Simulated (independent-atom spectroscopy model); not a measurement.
Simulated characterisation of Ti₃H₂O₇

Density 2.894 g/cm³ (from a DFT-relaxed cell); formula mass 258 g/mol; mass fractions Ti 55.8 %, H 0.8 %, O 43.5 %.

**Photoelectron survey.** Simulated survey. Each area is atoms × Dirac-Hartree-Slater cross section × dipole angular factor (unpolarised light) × TPP-2M mean free path, with flat transmission and tabulated elemental binding energies, so there are no chemical shifts. The TPP-2M gap parameter is set to 0, which shortens the paths if the solid is an insulator. At this photon energy non-dipole terms are ignored and TPP-2M is extrapolated. Listed are full shells bound by more than 14 eV, with kinetic energy above 150 eV and area above 1 % of the strongest (a doublet is listed only if both partners pass the cuts on binding and kinetic energy, and then whole if its stronger partner passes 1 %); Auger lines and the 2s levels of N, O and F are left out, and shallow levels are bands in real solids.

Conditions: photon energy 5414.7 eV, 54.7° between source and analyser.

| binding energy (eV) | assignment | relative intensity |
| --- | --- | --- |
| 32.6 | Ti 3p | 3.8 |
| 58.7 | Ti 3s | 6.4 |
| 453.8 | Ti 2p3/2 | 19.8 |
| 460.2 | Ti 2p1/2 | 10.4 |
| 532.0 | O 1s | 35.3 |
| 560.9 | Ti 2s | 43.1 |
| 4966.0 | Ti 1s | 100.0 |

**Electron-excited X-ray lines.** Calculated thin-foil intensities (RBEB ionisation, xraylib yields and rates) for an ideal detector. Only a fixed set of main lines is modelled (Kα, Kβ; from Sc Lℓ, Lη, Lα, Lβ1-4,6,15, Lγ1-3; from Gd Mα and Mβ, which are rough), and Siegbahn partners within 80 eV are merged at their weighted mean. Lines under 0.5 % are left out.

Conditions: 200 keV beam, spectrum up to 20 keV.

| energy (keV) | assignment | relative intensity |
| --- | --- | --- |
| 0.395 | Ti Lℓ | 7.8 |
| 0.401 | Ti Lη | 2.8 |
| 0.452 | Ti Lα1,2 | 19.0 |
| 0.458 | Ti Lβ1 | 7.0 |
| 0.525 | O Kα1,2 | 100.0 |
| 0.529 | Ti Lβ3,4 | 2.6 |
| 4.509 | Ti Kα1,2 | 86.3 |
| 4.932 | Ti Kβ1,3 | 11.2 |

**Photon attenuation.** Mixture-rule values, computed from tabulated elemental coefficients (Elam et al. 2002): photoabsorption, coherent and incoherent scattering.

```
hν (keV)  μ/ρ (cm²/g)  half-value layer (mm)  photo (%)  coherent (%)  incoherent (%)
    3.51        180.3                 0.0133       99.0           0.9             0.0
       5        402.1                0.00596       99.7           0.3             0.0
   8.048        116.1                 0.0206       99.2           0.7             0.1
   17.48        13.51                  0.177       96.6           2.4             1.0
      40        1.349                   1.78       82.3           6.7            11.0
    40.6        1.297                   1.85       81.7           6.8            11.5
    64.8       0.4382                   5.47       57.5           9.2            33.4
   122.1       0.1801                   13.3       19.4           7.1            73.5
     200       0.1289                   18.6        5.8           3.9            90.3
   661.7      0.07487                   32.0        0.4           0.6            99.0
```

**X-ray fluorescence.** Simulated primary fluorescence of a thick homogeneous sample (Sherman equation, xraylib cascade cross sections); no secondary enhancement or detector response. Only a fixed set of main lines is modelled (Kα, Kβ; from Sc Lℓ, Lη, Lα, Lβ1-4,6,15, Lγ1-3; from Gd Mα and Mβ, which are rough), and Siegbahn partners within 80 eV are merged at their weighted mean. Lines under 1 keV or 0.3 % are left out.

Conditions: 30 keV photons, incidence 30°, take-off 60° from the surface.

```
energy (keV)  assignment  relative intensity  depth (μm)
       4.509    Ti Kα1,2               100.0          32
       4.932    Ti Kβ1,3                16.5          40
```

The depth is the 1/e sampling depth of each line in this geometry.
